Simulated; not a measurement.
A calculation with the program of ZnNi (native input, structure typed inline):

The input input.yaml:

```yaml
crystal:
  lattice:
    - [2.9083, 0.0, 0.0]
    - [0.0, 2.9083, 0.0]
    - [0.0, 0.0, 2.9083]
  atoms:
    - { symbol: Zn, position: [0.5, 0.5, 0.5] }
    - { symbol: Ni, position: [0.0, 0.0, 0.0], spin: 1.0 }
hamiltonian:
  xc: rpbe
  pseudopotentials: { kind: paw }
  hubbard:
    sites: [{ species: Ni, l: d, u_eff: 5.3 }]
    projectors: atomic
    double_counting: fll
magnetization:
  spin_polarized: true
kpoints:
  mp_grid: { grid: [9, 9, 9] }
scf:
  occupations: { method: fermi_dirac, width: 0.05 }
output:
  forces: true
  stress: true
relax:
  f_tol: 0.01
  max_steps: 40
  cell: { stress_tol: 0.05 }
```

Potentials or basis: built-in PAW.

Run with:

```sh
$ dft run input.yaml --threads 2 --pin off --max-ram 5120MiB --backend cpu --events-out ev --progress --plain --runs-dir out
```

**Question.** Write the same calculation in another form: ASE script, structure from a CIF.

**Answer.** As run:

run.py

```python
import json

import ase.io
import numpy as np

import dft as az

atoms = ase.io.read("ZnNi.cif")
atoms.info.pop("occupancy", None)
atoms.set_initial_magnetic_moments([0.0, 1.0])

calculation = (
    az.Crystal.from_ase(atoms)
    .calculation()
    .kpoints(9, 9, 9)
    .functional("rpbe")
    .pseudopotentials(kind="paw")
    .hubbard(projectors="atomic", double_counting="fll")
    .hubbard("Ni", "d", u_eff=5.3)
    .spin("collinear")
    .occupations(method="fermi_dirac", width=0.05)
    .relax(force_tolerance=0.01, max_steps=40, cell=True, stress_tolerance=0.05)
    .forces()
    .stress()
)
outcome = calculation.run(threads=2, events_out="events.jsonl")

report = outcome.report
for line in open("events.jsonl"):
    event = json.loads(line)
    if event["event"] == "scf_iter":
        d = event["data"]
        print(f"SCF {d['iter']:3d}  HF = {d['harris_foulkes_ev']:.6f} eV  dr2 = {d['dr2_ev']:.2e} eV")
    elif event["event"] in ("relax_step", "md_step"):
        d = event["data"]
        print(f"{event['event']} {d['step']:3d}  E = {d['lagrangian_ev']:.6f} eV")
np.set_printoptions(precision=5, suppress=True, linewidth=110)
print("converged:", report["converged"], "after", report["n_iterations"], "iterations")
print(f"free energy {report['free_energy_ev']:.6f} eV, Fermi level {report['fermi_energy_ev']:.4f} eV")
for key in ("band_edges_ev", "magnetization_mub", "site_moments_mub", "site_moments_nc_mub", "forces_ev_ang",
                "stress_gpa"):
    if report.get(key) is not None:
        print(key, np.array(report[key]), sep="\n")
```

The input ZnNi.cif:

```cif
data_ZnNi
_cell_length_a 2.90830000
_cell_length_b 2.90830000
_cell_length_c 2.90830000
_cell_angle_alpha 90.00000000
_cell_angle_beta 90.00000000
_cell_angle_gamma 90.00000000
_space_group_name_H-M_alt 'Pm-3m'
_space_group_name_Hall '-P 4 2 3'
_space_group_IT_number 221
loop_
_space_group_symop_operation_xyz
'x,y,z'
'-x,-y,-z'
'-y,x,z'
'y,-x,-z'
'-x,-y,z'
'x,y,-z'
'y,-x,z'
'-y,x,-z'
'x,-y,-z'
'-x,y,z'
'-y,-x,-z'
'y,x,z'
'-x,y,-z'
'x,-y,z'
'y,x,-z'
'-y,-x,z'
'z,x,y'
'-z,-x,-y'
'z,-y,x'
'-z,y,-x'
'z,-x,-y'
'-z,x,y'
'z,y,-x'
'-z,-y,x'
'-z,x,-y'
'z,-x,y'
'-z,-y,-x'
'z,y,x'
'-z,-x,y'
'z,x,-y'
'-z,y,x'
'z,-y,-x'
'y,z,x'
'-y,-z,-x'
'x,z,-y'
'-x,-z,y'
'-y,z,-x'
'y,-z,x'
'-x,z,y'
'x,-z,-y'
'-y,-z,x'
'y,z,-x'
'-x,-z,-y'
'x,z,y'
'y,-z,-x'
'-y,z,x'
'x,-z,y'
'-x,z,-y'
loop_
_atom_site_label
_atom_site_type_symbol
_atom_site_symmetry_multiplicity
_atom_site_Wyckoff_symbol
_atom_site_fract_x
_atom_site_fract_y
_atom_site_fract_z
_atom_site_occupancy
Zn1 Zn 1 b 0.5000000000 0.5000000000 0.5000000000 1
Ni1 Ni 1 a 0.0000000000 0.0000000000 0.0000000000 1
```

Potentials or basis: built-in PAW.

Launch:

```sh
$ python run.py
```

Both were run:

|  | native input, structure typed inline | ASE script, structure from a CIF |
| --- | --- | --- |
| Relaxed volume | 12.31 Å³/atom | 12.31 Å³/atom |
| Relaxed cell | a = 2.909 Å, b = 2.909 Å, c = 2.909 Å, α = 90.00°, β = 90.00°, γ = 90.00° | a = 2.909 Å, b = 2.909 Å, c = 2.909 Å, α = 90.00°, β = 90.00°, γ = 90.00° |
| Space group after relaxing (to 0.05 Å) | Pm-3m (No. 221) | Pm-3m (No. 221) |
| Energy gained by relaxing | 0.0 meV/atom | 0.0 meV/atom |
| Ionic steps | 5 | 5 |
| Pressure after relaxing | 0.0 GPa | 0.0 GPa |
| Net moment | 0.14 μB per cell | 0.14 μB per cell |
| Absolute moment | 0.15 μB per cell | 0.15 μB per cell |

Keys that steer only the numerical path or the files written may differ.

Caveat: the potentials were made for another functional, which shifts forces and pressure; the magnetic or orbital state may not be the lowest; the U is typed as a test and isn't derived for this compound.

Cost: of two timed runs behind this (RPBE+U cell relaxation; inputs of 2 atoms), the shorter took 14 s of wall time and the longer 15 s, on 2 threads of Arm Neoverse V1. The hosts were shared, and the program was a development build.
